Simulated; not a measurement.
# HfRu: energy less free atoms and pressure against volume scale

Periodic Kohn-Sham DFT of a crystal at fixed atoms, scaled to volume_scale times the given cell; pressure positive in compression, energy less spherical unpolarised free atoms, largest_vzz the field gradient of largest size among the nuclei. The results are calculated, by an electronic-structure code.

The cell before it is scaled or strained (space group Pm-3m, No. 221):
```
cell vectors (Å)
   3.2251     0.0000     0.0000
   0.0000     3.2251     0.0000
   0.0000     0.0000     3.2251
atoms (fractions of the cell vectors)
Hf  0.00000  0.00000  0.00000
Ru  0.50000  0.50000  0.50000
```

Settings of every row: method all-electron LAPW; functional LDA; relativity scalar; k mesh 10x10x10; filling fermi-dirac; smearing width 0.05 eV; basis error target 1 meV/atom; nucleus gaussian.

Atom start moment: 0 on all atoms.

Limits: no spin-orbit coupling on heavy atoms; the cell comes from a prototype or a list of computed structures and needn't be the stable phase.

```csv
row,volume scale,V (Å³/atom),energy less free atoms (eV/atom),pressure (GPa)
1,0.9405,15.775,-10.1996,4.931
2,0.98,16.437,-10.1998,-4.48
3,1,16.773,?,?
4,1.02,17.108,-10.1645,-12.098
5,1.06,17.779,-10.1005,-18.204
```

Question: what energy less free atoms and pressure should row 3 give?

Worked fit of energy less free atoms. Take u = (V_r/V)^(2/3) − 1 with V_r = 16.773 Å³ an atom, which is twice the finite (Eulerian) strain; such expansions in the strain, on which the Birch-Murnaghan equation of state is built, carry the rest volume and the bulk modulus. The shown rows have u = 0.04174, 0.01358, -0.0131, -0.03809. Least squares give energy less free atoms = −10.18613 − 1.3299 × u + 24.118 × u² eV/atom; a straight line predicts inner rows, each left out in turn, worse (root mean square 0.024 against 0.00014 eV/atom). The rows lie off it by 0.0000, -0.0001, 0.0001, 0.0000. Its lowest point lies at u = 0.0276, or V = 16.1 Å³ an atom, and the curvature there gives the bulk modulus at fixed shape and fractions, B = (4/9)(1 + u)² E″(u)/V = 225 GPa. The withheld row has u = 0, so the fit gives −10.18613 − 1.3299 × (0) + 24.118 × (0)² = -10.1861 eV/atom.

The calculation gave -10.1861 eV/atom. The fit meets it to the printed digit.

Worked fit of pressure. Take u = (V_r/V)^(2/3) − 1 with V_r = 16.773 Å³ an atom, which is twice the finite (Eulerian) strain; such expansions in the strain, on which the Birch-Murnaghan equation of state is built, carry the rest volume and the bulk modulus. The shown rows have u = 0.04174, 0.01358, -0.0131, -0.03809. Least squares give pressure = −8.5089 + 286.557 × u + 845.56 × u² GPa; a straight line predicts inner rows, each left out in turn, worse (root mean square 0.86 against 0.043 GPa). The rows lie off it by 0.006, -0.018, 0.020, -0.007 (root mean square 0.014 GPa). The pressure vanishes at u = 0.0275, or V = 16.1 Å³ an atom, and there the bulk modulus at fixed shape and fractions is B = −V dP/dV = (2/3)(1 + u) dP/du = 228 GPa. The withheld row has u = 0, so the fit gives −8.5089 + 286.557 × (0) + 845.56 × (0)² = -8.509 GPa.

The calculation gave -8.502 GPa. The fit lies 0.007 GPa (0.03 % of the column's range) below it; its largest miss of a shown row is 0.020 GPa.

Cost: 5 timed runs behind this (inputs of 2 atoms) took 43 to 61 s of wall time each (median 46 s), on one thread (processor not recorded). The program was a development build.
